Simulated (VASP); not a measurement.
A run of VASP 6.6.1:

INCAR

```
SYSTEM = SrHfO3
PREC     = Accurate       ! precision mode
ENCUT    = 520            ! plane-wave cutoff, eV
EDIFF    = 1E-6           ! SCF threshold, eV
ISMEAR   = 0              ! smearing method
SIGMA    = 0.05           ! smearing width, eV
LREAL    = .False.        ! projectors in reciprocal space
LASPH    = .True.         ! aspherical terms in the spheres
NELM     = 100            ! most SCF steps
ALGO     = Normal         ! electronic algorithm
ISIF     = 2              ! what is computed and relaxed
LWAVE    = .False.        ! write WAVECAR
LCHARG   = .False.        ! write CHGCAR
GGA      = PE             ! functional
NBANDS   = 27             ! bands
```

Contents of KPOINTS:

```
regular mesh
0
Gamma
  6 6 6
  0 0 0
```

File POSCAR:

```
SrHfO3
1.0
    4.0690000000      0.0000000000      0.0000000000
    0.0000000000      4.0690000000      0.0000000000
    0.0000000000      0.0000000000      4.0690000000
Sr Hf O
1 1 3
Direct
    0.0000000000      0.0000000000      0.0000000000
    0.5000000000      0.5000000000      0.5000000000
    0.5000000000      0.5000000000      0.0000000000
    0.0000000000      0.5000000000      0.5000000000
    0.5000000000      0.0000000000      0.5000000000
```

Potentials or basis: VASP PAW PBE potentials, release 64 (Sr_sv, Hf_pv, O).

Command:

```sh
$ cat potpaw_PBE.64/Sr_sv/POTCAR potpaw_PBE.64/Hf_pv/POTCAR potpaw_PBE.64/O/POTCAR > POTCAR
$ mpirun -np 1 vasp_std > vasp.out
```

Hardware: 1 thread of Intel(R) Xeon(R) Platinum 8375C CPU @ 2.90GHz (Ice Lake), on a shared host.

Problem. How long does it take, and how much memory?

Solution. Wall time 50 s on 1 thread of Intel(R) Xeon(R) Platinum 8375C CPU @ 2.90GHz (Ice Lake), with other jobs on the host, peak memory 0.19 GiB. Counts: scf iterations 14, k points 20.
